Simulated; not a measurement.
**Two states of GdB₆**

```
Gd B
1.0
     4.14596    0.00000    0.00000
     0.00000    4.14596    0.00000
     0.00000    0.00000    4.14596
Gd B
1 6
Direct
  0.00000 0.00000 0.00000
  0.20700 0.50000 0.50000
  0.50000 0.20700 0.50000
  0.79300 0.50000 0.50000
  0.50000 0.79300 0.50000
  0.50000 0.50000 0.20700
  0.50000 0.50000 0.79300
```

Method: r2SCAN; PAW, plane waves to 500 eV, 6×6×6 Γ-centred mesh, fermi-dirac occupations (width 0.1 eV), atoms fixed.

State A: no moments (no spin polarisation). State B: Gd1 up (collinear spin).

Which state is lower, and how do they differ?

State B is lower by 1060.1 meV an atom at zero smearing; in free energy at this smearing B lies -1056.0 meV an atom from A.

```json
{"state": "A", "free energy (meV/atom)": "1056.0", "largest moment in a small sphere (μB)": "0.00", "net moment (μB/cell)": "0.00", "gap on mesh (eV)": "metal", "pressure (GPa)": "0.3", "largest force (eV/Å)": "1.57"}
{"state": "B", "free energy (meV/atom)": "0.0", "largest moment in a small sphere (μB)": "6.92", "net moment (μB/cell)": "6.93", "gap on mesh (eV)": "metal", "pressure (GPa)": "-3.0", "largest force (eV/Å)": "1.95"}
```

Origin: a database entry at a rescaled volume. Caveats: atoms or cell far from equilibrium; f shells without a U or exact exchange are poorly placed; open f shell without moments.

Cost: of two timed runs behind this (inputs of 7 atoms), the shorter took 58 s of wall time and the longer 2.5 min, on one thread (processor not recorded). The program was a development build.
